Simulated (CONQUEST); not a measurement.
**AlP under changes of volume**

One of the cells (20.246 Å³/atom); the others are scaled copies at fixed shape and fractional positions:

```
P Al
1.0
     3.85444    0.00000    0.00000
     0.00000    3.85444    0.00000
     0.00000    0.00000    5.45100
P Al
2 2
Cartesian
  0.0000 1.9272 1.3627
  1.9272 0.0000 4.0882
  0.0000 0.0000 0.0000
  1.9272 1.9272 2.7255
```

| Item | Value |
| --- | --- |
| Program | CONQUEST 1.3 |
| Functional | PBE |
| Potentials or basis | PseudoDojo NC PBE, DZP, grid of 36 × 36 × 60 points |
| k mesh | 7 × 7 × 5 |
| Occupations | fermi-dirac, width 0.05 eV |
| Spin | no spin polarisation |

```tsv
volume (Å³/atom)	energy over the lowest point (meV/atom)	pressure (GPa)	gap on the mesh (eV)
19.031	?	?	?
19.436	38.65	8.0	1.42
19.841	21.28	5.8	1.46
20.246	9.23	3.7	1.50
20.651	2.40	1.8	1.54
21.056	0.00	0.1	1.58
21.461	1.59	-1.4	1.61
```

Problem. What does the run at 19.031 Å³/atom give?

Solution. Energy over the lowest point 61.94 meV/atom; pressure 10.5 GPa; gap on the mesh 1.38 eV.

Worked out: A Birch-Murnaghan fit of order 3 (a polynomial in V^(-2/3)) to the other rows has its minimum at 21.09 Å³/atom with B0 = V·E''(V) = 83 GPa and B' = 4.4. It gives 62.29 meV/atom at 19.031 Å³/atom, against the run's 61.94, and -dE/dV = 10.7 GPa, against 10.5. A straight line through the other rows of the gap, of slope 1.95 eV per unit of ln V, extrapolates to 1.38 eV, against the run's 1.38.

Energies are extrapolated to zero smearing.

Caveats: an odd mesh through Γ misses points on the zone boundary, where band edges often lie; the basis of atomic orbitals isn't converged, which shifts pressures, moduli and gaps; the run breaks the cell's symmetry a little (some runs).

Run times: 7 timed runs behind this (PBE equation of state) took 34 to 40 s of wall time each (median 35 s), on one thread of Intel Xeon 6975P-C (Granite Rapids). Launch command: `Conquest`. The hosts were shared with other jobs.
